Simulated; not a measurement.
# CsYCdTe3 (Cmcm): the equilibrium volume, part 2 of 2

At what volume is CsYCdTe3 (Cmcm) free of pressure?

DFT PBE, scalar-relativistic, plane waves, PAW. Earlier steps stand in the parts before.

**3. Relaxing cell and atoms**

Contents of input.yaml:

```yaml
crystal:
  lattice:
    - [2.2842657099, -8.6409285612, 0.0]
    - [2.2842657099, 8.6409285612, 0.0]
    - [0.0, 0.0, 11.9157273426]
  atoms:
    - { symbol: Cs, position: [0.2492782929, 0.7507217071, 0.75] }
    - { symbol: Cs, position: [0.7507217071, 0.2492782929, 0.25] }
    - { symbol: "Y", position: [0.0, 0.0, 0.0] }
    - { symbol: "Y", position: [0.0, 0.0, 0.5] }
    - { symbol: Cd, position: [0.5361130084, 0.4638869916, 0.75] }
    - { symbol: Cd, position: [0.4638869916, 0.5361130084, 0.25] }
    - { symbol: Te, position: [0.6203135489, 0.3796864511, 0.951243638] }
    - { symbol: Te, position: [0.3796864511, 0.6203135489, 0.451243638] }
    - { symbol: Te, position: [0.3796864511, 0.6203135489, 0.048756362] }
    - { symbol: Te, position: [0.6203135489, 0.3796864511, 0.548756362] }
    - { symbol: Te, position: [0.9345360839, 0.0654639161, 0.75] }
    - { symbol: Te, position: [0.0654639161, 0.9345360839, 0.25] }
basis:
  ecutwfc: 420
kpoints:
  mp_grid: { grid: [6, 6, 2] }
hamiltonian:
  xc: pbe
scf:
  occupations: { method: gaussian, width: 0.02 }
output:
  forces: true
  stress: true
  eigenvalues: true
relax:
  adjacent_minimum: "off"
  f_tol: 0.01
  max_steps: 50
  cell: { stress_tol: 0.1 }
```

Run with:

```console
$ dft run input.yaml --threads 8 --pin off --max-ram 14336MiB --backend cpu --events-out ev --progress --plain --runs-dir out
```

Log:

```text
Warning: RAYON_NUM_THREADS=8 ignored (pool sized by the plan → 8); use --threads N
Engine: dft, aarch64-unknown-linux-gnu
Pseudopotentials: kind: paw
Pseudopotential: Cs, paw, valence charge 9, recommended cutoff 420 eV (normal), Cs.paw
Pseudopotential: Y, paw, valence charge 11, recommended cutoff 420 eV (normal), Y.paw
Pseudopotential: Cd, paw, valence charge 20, recommended cutoff 420 eV (normal), Cd.paw
Pseudopotential: Te, paw, valence charge 16, recommended cutoff 420 eV (normal), Te.paw
Functional definition: PBE
  parameter kappa = 0.804
  parameter beta = 0.06672455060314922
  exchange = pbe_x(kappa = kappa, mu = beta*pi^2/3)
  correlation = pbe_c(beta = beta)
Crystal: 12 atoms, lattice volume = 470.389 Å³
Basis set: ecut = 420 eV, 9173 PW (Γ), exchange–correlation on 120×120×160 points (8 copies of the dense FFT grid, shifted against one another)
Bands: 106, of which v1, the nominal top of the filled ones, is band 88 counted from 1 (87 counted from 0)
Symmetry: 8 space group operations
Space group: Cmcm (ITA 63), of the structure as read, at distance tolerance 7.8e-5 Å
k-points: 26 of 72
Non-local potential: Cs, projectors of the file, l = 0: 3, l = 1: 2, l = 2: 2, l = 3: 2
Non-local potential: Y, projectors of the file, l = 0: 3, l = 1: 2, l = 2: 2, l = 3: 1
Non-local potential: Cd, projectors of the file, l = 0: 3, l = 1: 2, l = 2: 2, l = 3: 1
Non-local potential: Te, projectors of the file, l = 0: 2, l = 1: 2, l = 2: 2, l = 3: 2
PAW form: soft (Blöchl's): semilocal exchange-correlation on the pseudo side does not see the compensation charge
PAW one-centre angular grid: Cs, 194 points (default); XC on 64 Gauss nodes
PAW one-centre angular grid: Y, 590 points (default); XC on 64 Gauss nodes
PAW one-centre angular grid: Cd, 590 points (default); XC on 64 Gauss nodes
PAW one-centre angular grid: Te, 590 points (default); XC on 64 Gauss nodes
Initial density: superposition of atomic densities (neutral atoms: chi_scale 0, normalization atom), corrected by the library's trained network
Initial wavefunctions: pseudopotential atomic-orbital guess
Functional: x = pbe(κ = 0.804, μ = 0.2195149727645171), c = pbe(β = 0.06672455060314922)
SCF iter   1: F=—  HF=-77440.838334 eV  |F-HF|=—  |Δ(HF+E_count)|=         —  Δρ=9.75e-4  dr2=5.29e-3  ethr=1.77e-3  ⟨swp⟩=7.2  Hψ=10791  notcnv=0  defer=27
preconditioner: auto → Resta (q_TF=auto, 2.316 Å⁻¹)  ε∞=3.9  [insulator: Δε(μ)=1.589 eV  Ē_g=9.022 eV  σ=0.020 eV  W_gap=1.00  n_scr=98 (ndim 8)  ℏωp=15.3 eV  f_vac=0.104  D(μ)=0.00/eV (n_scr^D=0)  ε∞_Penn≈3.9]
SCF iter   2: F=—  HF=-77440.842130 eV  |F-HF|=—  |Δ(HF+E_count)|=   3.80e-3  Δρ=5.70e-4  dr2=1.72e-3  ethr=3.01e-6  ⟨swp⟩=3.1  Hψ=5883  notcnv=0  defer=242
SCF iter   3: F=—  HF=-77440.842873 eV  |F-HF|=—  |Δ(HF+E_count)|=   7.43e-4  Δρ=2.15e-4  dr2=4.37e-4  ethr=9.78e-7  ⟨swp⟩=2.0  Hψ=3595  notcnv=0  defer=242
SCF iter   4: F=—  HF=-77440.842847 eV  |F-HF|=—  |Δ(HF+E_count)|=   2.54e-5  Δρ=7.48e-5  dr2=5.71e-5  ethr=2.49e-7  ⟨swp⟩=2.0  Hψ=3174  notcnv=0  defer=242
SCF iter   5: F=—  HF=-77440.842719 eV  |F-HF|=—  |Δ(HF+E_count)|=   1.29e-4  Δρ=2.54e-5  dr2=4.89e-6  ethr=3.25e-8  ⟨swp⟩=2.0  Hψ=3511  notcnv=0  defer=242
SCF iter   6: F=—  HF=-77440.842721 eV  |F-HF|=—  |Δ(HF+E_count)|=   2.23e-6  Δρ=9.53e-6  dr2=4.72e-7  ethr=2.78e-9  ⟨swp⟩=2.0  Hψ=4709  notcnv=0  defer=242
SCF iter   7: F=-77440.842721 eV  HF=-77440.842721 eV  |F-HF|=2.95e-8  |Δ(HF+E_count)|=   1.21e-7  Δρ=2.82e-6  dr2=8.75e-8  ethr=5.68e-11  ⟨swp⟩=13.0  Hψ=13796  notcnv=0
SCF 1 converged in 7 iterations: F = -77440.842721 eV  dr2 = 8.75e-8
relax step   1: F+E_penalty+E_count = -77440.84272093 eV  Δ(F+E_penalty+E_count) = +0.000e0 eV  max|allowed force component| = 9.112e-2 eV/Å  Δτ_max = 0.0000 Å  P = -0.081 GPa  Ω = 470.389 Å³  (7 SCF iters, dr2 threshold 1.00e-7 eV, accepted)
Crystal: 12 atoms, lattice volume = 468.048 Å³
Basis set: ecut = 420 eV, 9129 PW (Γ), exchange–correlation on 120×120×160 points (8 copies of the dense FFT grid, shifted against one another)
Initial density: handed on by an earlier stage of this run
Initial wavefunctions: those handed on with the density
iter 1 solved again at ethr=7.38e-6 eV; its pass at ethr=3.10e-3 eV (dr2=1.30e-2 eV) is discarded
SCF iter   1: F=—  HF=-77440.850315 eV  |F-HF|=—  |Δ(HF+E_count)|=         —  Δρ=1.34e-3  dr2=1.45e-2  ethr=7.38e-6  ⟨swp⟩=3.3  Hψ=12265  notcnv=0
preconditioner: auto → Resta (q_TF=auto, 2.318 Å⁻¹)  ε∞=3.9  [insulator: Δε(μ)=1.568 eV  Ē_g=9.039 eV  σ=0.020 eV  W_gap=1.00  n_scr=98 (ndim 8)  ℏωp=15.4 eV  f_vac=0.103  D(μ)=0.00/eV (n_scr^D=0)  ε∞_Penn≈3.9]
SCF iter   2: F=—  HF=-77440.846678 eV  |F-HF|=—  |Δ(HF+E_count)|=   3.64e-3  Δρ=5.85e-4  dr2=1.87e-3  ethr=7.38e-6  ⟨swp⟩=3.2  Hψ=5234  notcnv=0
SCF iter   3: F=—  HF=-77440.846207 eV  |F-HF|=—  |Δ(HF+E_count)|=   4.70e-4  Δρ=1.77e-4  dr2=1.65e-4  ethr=1.06e-6  ⟨swp⟩=2.2  Hψ=3864  notcnv=0
SCF iter   4: F=—  HF=-77440.846054 eV  |F-HF|=—  |Δ(HF+E_count)|=   1.53e-4  Δρ=3.82e-5  dr2=1.09e-5  ethr=9.38e-8  ⟨swp⟩=2.0  Hψ=3691  notcnv=0
SCF iter   5: F=—  HF=-77440.846055 eV  |F-HF|=—  |Δ(HF+E_count)|=   9.12e-7  Δρ=1.54e-5  dr2=1.40e-6  ethr=6.22e-9  ⟨swp⟩=2.0  Hψ=4939  notcnv=0
SCF iter   6: F=-77440.846056 eV  HF=-77440.846056 eV  |F-HF|=6.66e-8  |Δ(HF+E_count)|=   6.66e-7  Δρ=5.49e-6  dr2=1.37e-7  ethr=2.95e-10  ⟨swp⟩=9.3  Hψ=12552  notcnv=0
SCF 2 converged in 6 iterations: F = -77440.846056 eV  dr2 = 1.37e-7
relax step   2: F+E_penalty+E_count = -77440.84605592 eV  Δ(F+E_penalty+E_count) = -3.335e-3 eV  max|allowed force component| = 5.027e-2 eV/Å  Δτ_max = 0.0374 Å  P = +0.088 GPa  Ω = 468.048 Å³  energy of the carried Pulay correction = +2.517e-4 eV  (6 SCF iters, dr2 threshold 5.19e-7 eV, accepted)
Crystal: 12 atoms, lattice volume = 469.008 Å³
Basis set: ecut = 420 eV, 9137 PW (Γ), exchange–correlation on 120×120×160 points (8 copies of the dense FFT grid, shifted against one another)
iter 1 solved again at ethr=1.58e-6 eV; its pass at ethr=3.10e-3 eV (dr2=2.79e-3 eV) is discarded
SCF iter   1: F=—  HF=-77440.850039 eV  |F-HF|=—  |Δ(HF+E_count)|=         —  Δρ=6.66e-4  dr2=2.95e-3  ethr=1.58e-6  ⟨swp⟩=3.5  Hψ=11563  notcnv=0
preconditioner: auto → Resta (q_TF=auto, 2.317 Å⁻¹)  ε∞=3.9  [insulator: Δε(μ)=1.584 eV  Ē_g=9.053 eV  σ=0.020 eV  W_gap=1.00  n_scr=98 (ndim 8)  ℏωp=15.3 eV  f_vac=0.103  D(μ)=0.00/eV (n_scr^D=0)  ε∞_Penn≈3.9]
SCF iter   2: F=—  HF=-77440.849330 eV  |F-HF|=—  |Δ(HF+E_count)|=   7.10e-4  Δρ=3.04e-4  dr2=4.23e-4  ethr=1.58e-6  ⟨swp⟩=2.0  Hψ=4784  notcnv=0
SCF iter   3: F=—  HF=-77440.849245 eV  |F-HF|=—  |Δ(HF+E_count)|=   8.44e-5  Δρ=8.82e-5  dr2=3.68e-5  ethr=2.40e-7  ⟨swp⟩=2.0  Hψ=3635  notcnv=0
SCF iter   4: F=—  HF=-77440.849121 eV  |F-HF|=—  |Δ(HF+E_count)|=   1.25e-4  Δρ=1.85e-5  dr2=2.37e-6  ethr=2.09e-8  ⟨swp⟩=2.0  Hψ=3699  notcnv=0
SCF iter   5: F=—  HF=-77440.849121 eV  |F-HF|=—  |Δ(HF+E_count)|=   2.86e-7  Δρ=7.44e-6  dr2=3.10e-7  ethr=1.35e-9  ⟨swp⟩=2.0  Hψ=4992  notcnv=0
SCF iter   6: F=-77440.849121 eV  HF=-77440.849121 eV  |F-HF|=1.69e-8  |Δ(HF+E_count)|=   1.15e-7  Δρ=2.40e-6  dr2=2.77e-8  ethr=8.97e-11  ⟨swp⟩=9.1  Hψ=12125  notcnv=0
SCF 3 converged in 6 iterations: F = -77440.849121 eV  dr2 = 2.77e-8
relax step   3: F+E_penalty+E_count = -77440.84912098 eV  Δ(F+E_penalty+E_count) = -3.065e-3 eV  max|allowed force component| = 1.182e-2 eV/Å  Δτ_max = 0.0171 Å  P = +0.009 GPa  Ω = 469.008 Å³  energy of the carried Pulay correction = +1.483e-4 eV  (6 SCF iters, dr2 threshold 1.58e-7 eV, accepted)
[... 10 lines left out ...]
relax step   4: F+E_penalty+E_count = -77440.84923354 eV  Δ(F+E_penalty+E_count) = -1.126e-4 eV  max|allowed force component| = 2.929e-3 eV/Å  Δτ_max = 0.0045 Å  P = +0.008 GPa  Ω = 469.232 Å³  energy of the carried Pulay correction = +1.242e-4 eV  (6 SCF iters, dr2 threshold 8.74e-9 eV, accepted)
Initial wavefunctions: pseudopotential atomic-orbital guess (no wavefunctions were taken with the density)
iter 1 solved again at ethr=2.95e-7 eV; its pass at ethr=3.10e-3 eV (dr2=5.20e-4 eV) is discarded
SCF iter   1: F=—  HF=-77440.848975 eV  |F-HF|=—  |Δ(HF+E_count)|=         —  Δρ=3.30e-5  dr2=1.23e-7  ethr=2.95e-7  ⟨swp⟩=4.4  Hψ=18916  notcnv=0
eigensolver tolerance schedule: the retry pair's looser diagonalisation over-reported the residual by 4211.99 of it (diagonalisation noise at 0.67 of the residual, at the tolerance the schedule requests for it); recorded, not acted on — ethr = c·dr2/N_el stays at c = 1.0e-1
SCF iter   2: F=—  HF=-77440.849058 eV  |F-HF|=—  |Δ(HF+E_count)|=   8.33e-5  Δρ=1.66e-5  dr2=3.15e-8  ethr=7.01e-11  ⟨swp⟩=3.1  Hψ=5922  notcnv=0
SCF iter   3: F=—  HF=-77440.849120 eV  |F-HF|=—  |Δ(HF+E_count)|=   6.22e-5  Δρ=8.43e-7  dr2=1.45e-9  ethr=1.79e-11  ⟨swp⟩=2.3  Hψ=4200  notcnv=0
SCF iter   4: F=-77440.849120 eV  HF=-77440.849120 eV  |F-HF|=3.48e-9  |Δ(HF+E_count)|=   1.09e-7  Δρ=2.15e-7  dr2=1.77e-10  ethr=1.00e-12  ⟨swp⟩=7.5  Hψ=10622  notcnv=0
SCF 5 converged in 4 iterations: F = -77440.849120 eV  dr2 = 1.77e-10
relax step   5: F+E_penalty+E_count = -77440.84912018 eV  Δ(F+E_penalty+E_count) = +1.134e-4 eV  max|allowed force component| = 2.903e-3 eV/Å  Δτ_max = 0.0000 Å  P = +0.008 GPa  Ω = 469.232 Å³  stress off target by 2.11e-2 GPa  SCF on the basis re-selected at this cell (its energy is not comparable with the rows above)  (4 SCF iters)
basis re-selected at this cell: Δ(F+E_penalty+E_count) = +1.134e-4 eV, ΔP = +0.000 GPa vs the last step (what re-selecting the basis moved, of the pressure what is left beyond the Pulay correction that the steps carried, after the strain that the cell walked since its last selection, with what the two solves' SCF thresholds leave and, on support functions, any second-order correction that the steps lacked; it is no measure of the basis error at this ecutwfc). This SCF's stress stands 2.11e-2 GPa from its target on what of the cell is left free (relax.cell.stress_tol is 1.00e-1 GPa) and its largest allowed force component is 2.90e-3 eV/Å (relax.f_tol is 1.00e-2 eV/Å): within both
SCF converged after 4 iterations
Free energy (F): -77440.849120 eV
Harris-Foulkes:  -77440.849120 eV  (|F-HF|=3.48e-9)
Internal energy: -77440.849120 eV  (E = F + TS)
E sigma→0 (E₀):  -77440.849120 eV
Fermi energy:    7.374148 eV
--- Per-component energies (eV) ---
  E_band       = -3131.988641
  E_kinetic    = 2984.435609
  E_local      = -23355.656765  (includes V_loc(G=0)·N_el)
  E_nonlocal   = -1634.438871
  E_hartree    = 12053.136627
  E_xc         = -1796.274552
  E_vxc        = -1721.463430  (∫ρ·V_xc dr)
  E_paw        = -51926.338795  (= ΣΔE_a)
  E_vpaw       = -3511.138517  (= ΣTr[D̂ρ^β])
  E_aug_tail   = -0.001064  (compensation charges beyond the density's cutoff)
  E_ewald      = -13765.711308
  E_smearing   = -0.000000  (= −TS)
  E_closure    = 0.000000  (closes the sum)
  Σ components = -77440.849120   (vs F -77440.849120, Δ=0.00e0)
--- Forces (eV/Å), atoms counted from 1 ---
  atom   1  Cs     0.00000000     0.00084411     0.00000000
  atom   2  Cs    -0.00000000    -0.00084411     0.00000000
  atom   3  Y      0.00000000     0.00000000     0.00000000
  atom   4  Y      0.00000000     0.00000000    -0.00000000
  atom   5  Cd    -0.00000000    -0.00239554     0.00000000
  atom   6  Cd     0.00000000     0.00239554     0.00000000
  atom   7  Te    -0.00000000     0.00151313     0.00219853
  atom   8  Te     0.00000000    -0.00151313     0.00219853
  atom   9  Te     0.00000000    -0.00151313    -0.00219853
  atom  10  Te    -0.00000000     0.00151313    -0.00219853
  atom  11  Te    -0.00000000    -0.00290340     0.00000000
  atom  12  Te     0.00000000     0.00290340     0.00000000
  max |Σ_I F_I| component: 8.67e-19 eV/Å
--- Stress (GPa, compression-positive) ---
        0.006737       0.000000      -0.000000
        0.000000       0.021110       0.000000
       -0.000000       0.000000      -0.004034
  P = ⅓ Tr σ = 0.0079 GPa (0.079 kbar)
--- Band table (eV; the first three rows and the last of 26) ---
  k-point 0: bands = ["-95.6366", "-95.6366", "-56.7021", "-56.7021", "-56.6974", "-56.6974", "-56.6921", "-56.6921", "-36.3243", "-36.3242", "-29.3340", "-29.3340", "-29.3331", "-29.3330", "-29.3019", "-29.3019", "-29.2829", "-29.2826", "-29.2813", "-29.2811", "-28.9978", "-28.9977", "-28.9976", "-28.9975", "-28.9670", "-28.9670", "-28.9670", "-28.9670", "-28.9615", "-28.9615", "-28.9614", "-28.9614", "-28.8991", "-28.8991", "-28.8986", "-28.8986", "-28.8907", "-28.8907", "-28.8902", "-28.8902", "-16.3360", "-16.3319", "-16.2622", "-16.2622", "-16.2330", "-16.2329", "-14.9967", "-14.9960", "-4.1907", "-3.9442", "-3.6923", "-3.6269", "-3.4665", "-3.3703", "-1.8870", "-1.8635", "-1.8046", "-1.7924", "-1.7347", "-1.7308", "-1.6321", "-1.6308", "-1.5718", "-1.5691", "-1.5664", "-1.5590", "-1.5024", "-1.4082", "-1.3357", "-1.3264", "2.7600", "3.1559", "3.5005", "3.8915", "4.0579", "4.4206", "4.9019", "5.0776", "5.1951", "5.2603", "5.2744", "5.4551", "5.5762", "5.9265", "6.1909", "6.2402", "6.5289", "6.5868", "8.1614", "8.4790", "8.5451", "8.8633", "9.1786", "9.2816", "9.3757", "9.5598", "9.6388", "9.8017", "10.1726", "10.3465", "10.4217", "10.5837", "10.6018", "10.7078", "11.0434", "11.1439"]
  k-point 1: bands = ["-95.6366", "-95.6366", "-56.7021", "-56.7021", "-56.6974", "-56.6974", "-56.6921", "-56.6921", "-36.3243", "-36.3243", "-29.3340", "-29.3340", "-29.3331", "-29.3331", "-29.3019", "-29.3019", "-29.2827", "-29.2827", "-29.2812", "-29.2812", "-28.9978", "-28.9978", "-28.9975", "-28.9975", "-28.9670", "-28.9670", "-28.9670", "-28.9670", "-28.9615", "-28.9615", "-28.9614", "-28.9614", "-28.8991", "-28.8991", "-28.8986", "-28.8986", "-28.8907", "-28.8907", "-28.8902", "-28.8902", "-16.3340", "-16.3340", "-16.2622", "-16.2622", "-16.2330", "-16.2330", "-14.9964", "-14.9964", "-4.0819", "-4.0819", "-3.6603", "-3.6603", "-3.4045", "-3.4045", "-1.8777", "-1.8777", "-1.8001", "-1.8001", "-1.7327", "-1.7327", "-1.6315", "-1.6315", "-1.5703", "-1.5703", "-1.5627", "-1.5627", "-1.4506", "-1.4506", "-1.3277", "-1.3277", "2.9184", "2.9184", "3.4964", "3.4964", "4.6361", "4.6361", "5.1230", "5.1230", "5.2532", "5.2532", "5.3690", "5.3690", "5.4802", "5.4802", "6.1735", "6.1735", "6.3846", "6.3846", "8.3672", "8.3672", "8.9458", "8.9458", "9.2039", "9.2039", "9.2623", "9.2623", "9.9531", "9.9531", "10.2653", "10.2653", "10.5595", "10.5595", "10.6569", "10.6569", "10.9636", "10.9636"]
  k-point 2: bands = ["-95.6366", "-95.6366", "-56.7021", "-56.7021", "-56.6974", "-56.6974", "-56.6921", "-56.6921", "-36.3241", "-36.3241", "-29.3341", "-29.3341", "-29.3330", "-29.3329", "-29.3020", "-29.3020", "-29.2829", "-29.2826", "-29.2813", "-29.2811", "-28.9978", "-28.9977", "-28.9976", "-28.9975", "-28.9671", "-28.9671", "-28.9671", "-28.9671", "-28.9615", "-28.9615", "-28.9614", "-28.9614", "-28.8989", "-28.8989", "-28.8987", "-28.8987", "-28.8906", "-28.8906", "-28.8901", "-28.8900", "-16.3351", "-16.3312", "-16.2600", "-16.2600", "-16.2423", "-16.2421", "-14.9909", "-14.9903", "-4.1266", "-3.9064", "-3.6127", "-3.5878", "-3.4669", "-3.3694", "-1.8677", "-1.8521", "-1.7996", "-1.7960", "-1.7908", "-1.7878", "-1.6373", "-1.6218", "-1.5756", "-1.5733", "-1.5530", "-1.5514", "-1.4895", "-1.4052", "-1.3488", "-1.3215", "2.8051", "2.9202", "3.6026", "3.9903", "4.1680", "4.4834", "4.6607", "4.6719", "5.0492", "5.1061", "5.3496", "5.3525", "5.5244", "5.5477", "5.7324", "5.7659", "6.1777", "6.3578", "8.6925", "8.8498", "8.9774", "8.9976", "9.1137", "9.2221", "9.3180", "9.5944", "9.8874", "10.2122", "10.2429", "10.3006", "10.5175", "10.6230", "10.7987", "10.8668", "11.1205", "11.2520"]
  k-point 25: bands = ["-95.6366", "-95.6366", "-56.7021", "-56.7021", "-56.6974", "-56.6974", "-56.6921", "-56.6921", "-36.3243", "-36.3243", "-29.3340", "-29.3340", "-29.3331", "-29.3331", "-29.3019", "-29.3019", "-29.2827", "-29.2827", "-29.2812", "-29.2812", "-28.9978", "-28.9978", "-28.9975", "-28.9975", "-28.9671", "-28.9671", "-28.9670", "-28.9670", "-28.9615", "-28.9615", "-28.9614", "-28.9614", "-28.8991", "-28.8991", "-28.8986", "-28.8986", "-28.8907", "-28.8907", "-28.8902", "-28.8902", "-16.3340", "-16.3340", "-16.2622", "-16.2622", "-16.2330", "-16.2330", "-14.9964", "-14.9964", "-4.1066", "-4.1066", "-3.6034", "-3.6034", "-3.4449", "-3.4449", "-1.8225", "-1.8225", "-1.7838", "-1.7838", "-1.7088", "-1.7088", "-1.6566", "-1.6566", "-1.5627", "-1.5627", "-1.5390", "-1.5390", "-1.4588", "-1.4588", "-1.4152", "-1.4152", "2.8355", "2.8355", "3.6626", "3.6626", "4.5998", "4.5998", "5.1561", "5.1561", "5.1678", "5.1678", "5.3784", "5.3784", "5.7392", "5.7392", "5.8662", "5.8662", "6.3035", "6.3035", "8.3465", "8.3465", "8.8130", "8.8130", "9.1932", "9.1932", "9.2355", "9.2355", "10.0805", "10.0805", "10.2942", "10.2942", "10.7412", "10.7412", "10.7597", "10.7597", "11.1843", "11.1843"]
--- Relaxed structure (4 steps of the walk, 4 accepted, 1 SCFs on fresh bases) ---
  F+E_penalty+E_count = -77440.84912018 eV   max|allowed force component| = 2.903e-3 eV/Å   (the final SCF, on the basis selected at the relaxed cell)
  cell:  # Å, volume = 469.2324 Å³
    - [2.2747539734106272, -8.6715660217029, 0.0]
    - [2.2747539734106272, 8.6715660217029, 0.0]
    - [0.0, 0.0, 11.893947642586962]
  atoms:
    - { symbol: Cs, position: [0.2486947265952188, 0.7513052734047811, 0.7500000000000001] }
    - { symbol: Cs, position: [0.7513052734047811, 0.2486947265952188, 0.25] }
    - { symbol: Y, position: [1.672971702530288e-20, -1.6729717025302964e-20, 0.0] }
    - { symbol: Y, position: [1.672971702530288e-20, -1.6729717025302964e-20, 0.5] }
    - { symbol: Cd, position: [0.5363879545673671, 0.46361204543263285, 0.7500000000000001] }
    - { symbol: Cd, position: [0.46361204543263285, 0.5363879545673671, 0.25] }
    - { symbol: Te, position: [0.6196987593989108, 0.38030124060108916, 0.9530630294559075] }
    - { symbol: Te, position: [0.38030124060108916, 0.6196987593989108, 0.45306302945590754] }
    - { symbol: Te, position: [0.38030124060108916, 0.6196987593989108, 0.046936970544092585] }
    - { symbol: Te, position: [0.6196987593989108, 0.38030124060108916, 0.5469369705440925] }
    - { symbol: Te, position: [0.9343545128128685, 0.06564548718713148, 0.7500000000000001] }
    - { symbol: Te, position: [0.06564548718713148, 0.9343545128128685, 0.25] }
```

Run time: 63 s. Hardware: 8 threads of Arm Neoverse V2, shared host; peak memory 2.9 GiB.

Step by step:

| step | energy from step 1 (meV/atom) | largest force component (eV/Å) | pressure (GPa) | volume (Å³/atom) |
| --- | --- | --- | --- | --- |
| 1 | 0.0 | 0.091 | -0.08 | 39.199 |
| 2 | -0.3 | 0.050 | 0.09 | 39.004 |
| 3 | -0.5 | 0.012 | 0.01 | 39.084 |
| 4 | -0.5 | 0.003 | 0.01 | 39.103 |
| 5 | -0.5 | 0.003 | 0.01 | 39.103 |

Step 1 is the start. Step 5 repeats the geometry before it on a plane-wave basis chosen anew for the final cell, which leaves the energy as it was. The run keeps the 8 symmetry operations that it found, so it can't reach a distortion that breaks them.

Result: volume 39.103 Å³/atom, pressure 0.01 GPa, mesh gap 1.57 eV.

**4. What came out**

This closing draws on all 2 parts.

```
         quantity                                                                        value
           volume                                                               39.103 Å³/atom
         pressure                                                                     0.01 GPa
conventional cell  a = 4.550 Å, b = 17.343 Å, c = 11.894 Å, α = 90.00°, β = 90.00°, γ = 90.00°
  gap on the mesh                                                                      1.57 eV
```

What this shows: The volume stayed near 39.10 Å³/atom, where the pressure is zero within 0.01 GPa. No dispersion term is included, so distances between weakly bound layers or units are the least certain numbers.

These are semilocal Kohn-Sham gaps, which aren't the measured quantity. Such gaps usually fall short of the measured ones; spin-orbit coupling, left out here, narrows gaps with Te, so the two errors partly cancel. Spin-orbit coupling is left out, though the cell holds Te; it can move the gap.
